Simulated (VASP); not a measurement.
Runs of VASP 6.6.1 on Li3Bi. It takes space group Fm-3m (No. 225, cubic). Conventional cell: a = 6.691 Å, b = 6.691 Å, c = 6.691 Å, α = 90.00°, β = 90.00°, γ = 90.00°. Around Li (site symmetry -43m) lie 4 Li at 2.90 Å and 4 Bi at 2.90 Å. Li (site symmetry m-3m) is surrounded by 8 Li at 2.90 Å. Around Bi (site symmetry m-3m) lie 8 Li at 2.90 Å. The cell comes from a database or a generator and needn't be the stable form of this composition.

```tsv
smearing	gap on the mesh (eV)
fermi-dirac 0.1 eV	0.39
fermi-dirac 0.15 eV	0.40
fermi-dirac 0.25 eV	(a)
fermi-dirac 0.025 eV	0.39
```

Alike in all rows: task single point; level PBE; potentials or basis VASP PAW PBE potentials, release 64 (Li_sv, Bi_d); no spin polarisation; cell as given; k mesh 6 × 6 × 6; cutoff (eV) 520.

**Question.** Estimate the missing entries.

**Answer.** (a) 0.41.

Caveats: spin-orbit coupling is left out, which as a rule narrows the gap of such compounds by several tenths of an eV.

A k mesh can miss the band edges, and the runs leave out spin-orbit coupling on Bi.

Cost: 4 timed runs behind this (PBE single point; inputs of 4 atoms) took 11 to 31 s of wall time each, on one MPI rank of Intel Xeon 6975P-C (Granite Rapids). Launch command: `mpirun -np 1 vasp_std > vasp.out`. The hosts were shared with other jobs, which can slow a run.
